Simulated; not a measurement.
## Ti$_{4}$O$_{5}$: how the energy converges with the cutoff

Ti$_{4}$O$_{5}$, I4/m, a = 6.612 Å, c = 4.151 Å. The structure is a Materials Project entry; whether it is the stable form wasn't checked. The program: PBE, PAW, cutoff varied, Γ-centred 10×10×10 mesh on 9 atoms, Gaussian smearing 0.10 eV; no spin polarisation. Single points at one geometry, the cutoff alone changed; ΔE is the energy at zero smearing over the run at 850 eV (runs within 0.3 meV/atom of it are left out). The runs up to 380 eV lie under the cutoff recommended for these PAW datasets.

| cutoff (eV) | ΔE (meV/atom) |
| --- | --- |
| 150 | 21116.76 |
| 200 | 5578.33 |
| 250 | 1488.71 |
| 300 | 330.69 |
| 350 | 56.38 |
| 380 | 18.76 |
| 420 | 4.72 |
| 460 | 1.75 |
| 520 | 1.03 |
| 600 | ? |

Question: Assume ΔE falls exponentially with the cutoff, fit y = ln ΔE against x, the cutoff in eV, to the other rows, and predict the missing value.

Answer: y = 9.958, 8.627, 7.306, 5.801, 4.032, 2.932, 1.552, 0.560, 0.030. Means x = 336.7, y = 4.5331; Σ(Δx)² = 120200, ΣΔxΔy = -3499; the slope is their ratio. y = 14.33 − 0.02911 x, a factor of ten per 79 eV. At 600 eV this gives ΔE = 0.04 meV/atom. The run gave 0.56, a ratio of 0.07. Between neighbouring rows the decay runs from a factor of ten per 63 eV to one per 302 eV, so one exponential is only a rough guide. The fast fall gives way to a slow tail, so a fit to low cutoffs promises convergence too early.

Cost: 12 of the runs behind this (PBE single point; inputs of 9 atoms) took 6.9 to 75 s of wall time each (median 19 s), on 2 threads of Intel Xeon at 2.5 GHz (Skylake/Cascade Lake) or Intel Xeon at 2.7 GHz. Launch command: `dft run input.yaml --threads 2 --pin off --max-ram 5120MiB --backend cpu --events-out ev --progress --plain --runs-dir out`. The hosts were shared, so the times are rough. The program was a development build.
